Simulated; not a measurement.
Crystal: BaHCl.

```
Ba Cl H
1.0
     4.40800    0.00000    0.00000
     0.00000    4.40800    0.00000
     0.00000    0.00000    7.20200
Ba Cl H
2 2 2
Direct
  0.50000 0.00000 0.78500
  0.00000 0.50000 0.21500
  0.50000 0.00000 0.35000
  0.00000 0.50000 0.65000
  0.50000 0.50000 0.00000
  0.00000 0.00000 0.00000
```

Program: an electronic-structure code. Alike in all runs: potentials or basis all-electron LAPW, scalar-relativistic; no spin polarisation; cell as given; k mesh 6 × 6 × 4; smearing fermi-dirac 0.05 eV.

**Question.** Order these runs on this cell by their pressure, lowest first.
A. level r2SCAN; cutoff (eV) 136; basis error allowed 0.002 eV/atom
B. level LDA; cutoff (eV) 135; basis error allowed 0.002 eV/atom
C. level PBEsol; cutoff (eV) 147; basis error allowed 0.001 eV/atom

**Answer.** B (-3.1 GPa), C (-1.6 GPa), A (0.1 GPa).

Not every run made on this cell is shown here.

Run times: 3 timed runs behind this (inputs of 6 atoms) took 7.7 to 24 s of wall time each, on 4 threads of Intel Xeon Platinum 8375C (Ice Lake) or Intel Xeon at 2.5 GHz (Skylake/Cascade Lake). The hosts were shared, so the times are rough. The program was a development build.
